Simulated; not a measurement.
**HfO2: the effect of functional**

The system is HfO2.

```
Hf O
1.0
     0.00000    2.54034    2.54034
     2.54034    0.00000    2.54034
     2.54034    2.54034    0.00000
Hf O
1 2
Direct
  0.00000 0.00000 0.00000
  0.75000 0.75000 0.75000
  0.25000 0.25000 0.25000
```

Measurements of this composition are mostly on another form, of space group No. 14.

The cell isn't the ideal one: volume scaled by 0.98.

Alike in all runs:

- Program: an electronic-structure code
- Task: single point
- Potentials or basis: all-electron LAPW, scalar-relativistic
- Cutoff: 348 eV (chosen from the basis error)
- Basis error allowed: 0.002 eV/atom
- k mesh: 9 × 9 × 9
- Occupations: fermi-dirac, width 0.05 eV
- Spin: no spin polarisation

```tsv
functional	gap on the mesh (eV)	pressure (GPa)
LDA	?	?
PBEsol	3.75	-5.5
r2SCAN	4.37	-3.5
```

What does the run with functional LDA give?

gap on the mesh 3.66 eV; pressure -12.0 GPa.

Caveats: spin-orbit coupling is left out, which moves the levels of the heavy elements; an odd mesh through Γ misses points on the zone boundary, where band edges often lie.

Wall-clock times with 3 atoms in the input: PBEsol single point, 7.4 s; LDA single point, 8 s; r2SCAN single point, 9.6 s. They ran on 2 threads of Arm Neoverse V2. This isn't a like-for-like benchmark. The hosts were shared, and the program was a development build.
